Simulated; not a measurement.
**ScS, one cell by several methods**

```
CELL_PARAMETERS angstrom
0.02583 2.59592 2.59592
2.59592 0.02583 2.59592
2.59592 2.59592 0.02583
ATOMIC_POSITIONS crystal
Sc 0.50000 0.50000 0.50000
S 0.00000 0.00000 0.00000
```

Atoms are numbered in the order listed.

The cell comes from COD entry 1539525, which wasn't checked; take it as a given geometry. The listed cell was then made from it by scaling, straining or moving an atom.

Spin polarisation is left out, and whether a magnetic state lies lower isn't shown here.

Methods: DFT, LDA, PAW with the program's default frozen-core files, scalar-relativistic; DFT, LDA, all-electron PAW with datasets made for the crystal, scalar-relativistic; DFT, LDA, all-electron LAPW, scalar-relativistic.

For PAW: a Γ-centred 10×10×10 k mesh, Fermi–Dirac smearing of 0.02 eV, cutoff 420 eV, no spin polarisation; the PAW files were made with PBE, and the program remakes their frozen cores for this functional. The crystal-made all-electron datasets (AE datasets) take a cutoff of 240 eV at this cell. LAPW targets a basis error of 0.25 meV/atom. The runs share mesh, smearing and spin set-up. Plane-wave (PAW) pressures include the program's estimate of the Pulay term.

Stress and pressure are positive in compression.

The change that made this cell: equal xy, yz and zx engineering shear strains of +1 %.

| quantity | PAW | AE datasets | LAPW |
| --- | --- | --- | --- |
| pressure (GPa) | -4.34 | -4.33 | -4.33 |
| stress yz (GPa) | -0.41 | -0.41 | -0.41 |
| stress xz (GPa) | -0.41 | -0.41 | -0.41 |
| stress xy (GPa) | -0.41 | -0.41 | -0.41 |

Time and hardware: 3 timed runs behind this (inputs of 2 atoms) took 3.7 to 19 s of wall time each, on one thread of Intel Xeon Platinum 8488C (Sapphire Rapids). Launch command: `dft run input.yaml --threads 1 --pin off --max-ram 3072MiB --backend cpu --events-out ev --progress --plain --runs-dir out`. The hosts were shared, and the program was a development build.
